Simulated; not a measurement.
The system is PdRh.

```
Pd Rh
1.0
     1.37921    0.79629    4.49525
    -1.37921    0.79629    4.49525
     0.00000   -1.59258    4.49525
Pd Rh
1 1
Direct
  0.00000 0.00000 0.00000
  0.50000 0.50000 0.50000
```

The cell comes from a database or a generator and needn't be the stable form of this composition.

```yaml
Program: an electronic-structure code
Task: relaxation of cell and atoms
Functional: PBEsol
Dispersion: D3(BJ)-ATM
Potentials_or_basis: built-in PAW
Cutoff: "420 eV (not typed: the program's choice for these potentials)"
k_mesh: 11 × 11 × 11
Occupations: fermi-dirac, width 0.05 eV
Spin: no spin polarisation
```

At the start: volume 14.81 Å³/atom.

Task: Where does the relaxation end?

Result: It ends after 5 steps and the volume is 13.73 Å³/atom (-7.3 %); space group R-3m (No. 166, to 0.05 Å).

The path:
| step | energy change (eV) | largest force (eV/Å) | volume (Å³) |
| --- | --- | --- | --- |
| 1 | 0.0000 | 0.0000 | 29.62 |
| 2 | -0.1188 | 0.0000 | 27.78 |
| 3 | -0.1219 | 0.0000 | 27.46 |
| 4 | -0.1219 | 0.0000 | 27.46 |
| 5 | -0.1209 | 0.0000 | 27.46 |

Final structure:
```xyz
2
Lattice="1.3432 0.7755 4.3933 -1.3432 0.7755 4.3933 0.0000 -1.5510 4.3933" Properties=species:S:1:pos:R:3 pbc="T T T"
Pd    0.0000    0.0000    0.0000
Rh    0.0000    0.0000    6.5900
```

Caveat: the plane-wave basis is chosen anew once the cell has moved, so the energies of steps on either side of that aren't comparable; pairwise dispersion overbinds metals, which lowers pressure and volume; the PAW data sets come from PBE, with cores solved anew for the run's functional, which leaves a small shift of forces and pressure.

Timing: the run behind this (2 atoms in its input) took 33 s of wall time on 2 threads of Intel Xeon at 2.5 GHz (Skylake/Cascade Lake), with a peak memory of 0.43 GiB. Command: `dft run input.yaml --threads 2 --pin off --max-ram 5632MiB --backend cpu --events-out ev --progress --plain --runs-dir out`. The host was shared with other jobs. The program was a development build.
